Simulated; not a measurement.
**Swapping elements in the structure of Ge**

Theory: DFT r2SCAN, scalar-relativistic, plane waves, PAW. (500 eV cutoff, 12×12×6 k-mesh, Gaussian smearing of 0.01 eV, no spin polarisation)

Starting point, cell and atoms relaxed:

```cif
data_structure
_symmetry_space_group_name_H-M 'P6_3/mmc'
_symmetry_Int_Tables_number 194
_cell_length_a 3.9956
_cell_length_b 3.9956
_cell_length_c 6.6027
_cell_angle_alpha 90.000
_cell_angle_beta 90.000
_cell_angle_gamma 120.000
_cell_volume 91.29
loop_
_atom_site_label
_atom_site_type_symbol
_atom_site_symmetry_multiplicity
_atom_site_Wyckoff_symbol
_atom_site_fract_x
_atom_site_fract_y
_atom_site_fract_z
_atom_site_occupancy
Ge1 Ge 4 f 0.66667 0.33333 0.06298 1
```

Each substitution replaces an element on all its sites; cell and atoms are then relaxed within the symmetry of the start. The crystals needn't be the stable forms of their compositions. Lengths are those of the primitive cell. Mesh and smearing follow each crystal's size and gap, and all runs are without spin polarisation. Gaps are generalised Kohn–Sham gaps over the whole zone.

Energies of formation count from the elements' standard states in the same functional (gases as molecules, bromine and mercury as crystals, carbon as graphite, phosphorus as black phosphorus), at zero temperature and without zero-point motion.

Spin-orbit coupling is left out, which matters for the bands and energies of heavy elements.

```csv
formula,V (Å³/atom),a (Å),b (Å),c (Å),gap (eV),space group,ΔH_f (eV/atom)
Ge,22.82,3.996,3.996,6.603,0.10,P6_3/mmc (194),0.015
```

Problem. Predict the relaxed crystal after Ge→Ga.

Solution. Ga: the volume per atom drops by 0.46 Å³ to 22.36 Å³ (-2.0 %), it is a metal, the formation energy is 0.171 eV/atom against 0.015 before, space group P6/mmm (191).

Problem. After Ge→Sn, what comes out?

Solution. Sn: the volume per atom increases by 12.54 Å³ to 35.36 Å³ (+54.9 %), it is a metal, the formation energy is 0.015 eV/atom against 0.015 before, space group P6_3/mmc (194).

Problem. Predict the relaxed crystal after Ge→Pb.

Solution. Pb: the volume per atom rises by 19.13 Å³ to 41.95 Å³ (+83.8 %), it is a metal, the formation energy is 0.216 eV/atom against 0.015 before, space group P6_3/mmc (194).

Problem. After Ge→Si, what comes out?

Solution. Si: the volume per atom falls by 2.66 Å³ to 20.16 Å³ (-11.6 %), the gap is 0.61 eV (indirect), the formation energy is 0.012 eV/atom against 0.015 before, space group P6_3/mmc (194).

Time and hardware: 11 of the runs behind this took 3 s to 5.9 min of wall time each (median 42 s), on one thread of Arm Neoverse V2 or Intel Xeon 6975P-C (Granite Rapids), where recorded. Launch command of the longest: `dft run input.yaml --threads 1 --pin off --max-ram 2560MiB --backend cpu --events-out ev --progress --plain --runs-dir out`. Some hosts were shared with other jobs. The program was a development build.
